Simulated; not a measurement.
**FeRh: strain energy, fitted**

FeRh, Pm-3m, a = 3.008 Å. The structure is a Materials Project entry; whether it is the stable form wasn't checked. The program: PBE, PAW, 420 eV, Γ-centred 14×14×14 mesh on 2 atoms, Gaussian smearing 0.10 eV; collinear spin, largest moment 3.2 μB. Series: uniaxial strain along c, with a, b and atoms relaxed; x is the strain in per cent. y is the free energy over the unstrained cell, V0 = 13.612 Å³/atom.

| x (%) | y (meV/atom) |
| --- | --- |
| -4.5 | ? |
| -3.0 | 5.28 |
| -1.5 | 1.28 |
| 0.0 | 0.00 |
| 1.5 | 1.20 |
| 3.0 | 4.44 |
| 4.5 | 8.92 |

**Question.** Fit y = c2 x² + c3 x³ to the other rows, turn c2 into a modulus, and predict the missing energy.

**Answer.** Least squares on the rows shown. y = 0.5326 x² − 0.01971 x³. In eV per unit strain² c2 is 5.326; this is Young's modulus along the axis (E = ½ Y V0 ε²): 2 × 5.326 × 160.2 / (13.612) = 125 GPa. With a term in x⁴ added, the coefficient of x² becomes 0.5624, 6 % more, which shows how far this figure hangs on the form. At x = -4.5 the fit asked for gives 12.58 meV/atom. The run gave 12.14 meV/atom, so the fit is 0.44 meV/atom too high, 3.6 % of the span of the series, against an rms of 0.09 meV/atom on the fitted rows. The row lies outside the fitted range. With a term in x⁴ added, a fit to the same known rows predicts 11.76 meV/atom, which misses by about as much or more on the other side: the known rows don't fix the higher terms.

Only parallel moments were tried here. The moments are parallel here; the real alloy orders antiferromagnetically, with another cell and stiffness.

Wall-clock times with 2 atoms in the input, where recorded: PBE single point, 15 s; PBE cell relaxation (6 runs), 2 min each. They ran on one thread (processor not recorded). The times give a sense of scale, and aren't a controlled comparison. The program was a development build.
